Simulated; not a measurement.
# SnTe: the effect of functional

SnTe:

```
Te Sn
1.0
     3.87849    0.00000    0.00000
     0.00000    3.87849    0.00000
     0.00000    0.00000    3.87849
Te Sn
1 1
Direct
  0.50000 0.50000 0.50000
  0.00000 0.00000 0.00000
```

Measurements of this composition are mostly on another form, of space group No. 225.

The cell isn't the ideal one: volume scaled by 0.98.

Alike in all runs:

| Item | Value |
| --- | --- |
| Program | unnamed code |
| Task | single point |
| Potentials or basis | all-electron LAPW, scalar-relativistic |
| Cutoff | 155 eV (chosen from the basis error) |
| Basis error allowed | 0.001 eV/atom |
| k mesh | 7 × 7 × 7 |
| Occupations | fermi-dirac, width 0.05 eV |
| Spin | no spin polarisation |

```tsv
functional	pressure (GPa)
LDA	-4.2
PBEsol	-3.2
r2SCAN	?
```

Task: What does the run with functional r2SCAN give?

Result: Pressure -0.6 GPa.

Wall times with 2 atoms in the input: LDA single point, 2.9 s; PBEsol single point, 3.1 s; r2SCAN single point, 5 s. They ran on one thread of Intel Xeon 6975P-C (Granite Rapids). Each time covers all that its run computed. The hosts were shared with other jobs. The program was a development build.
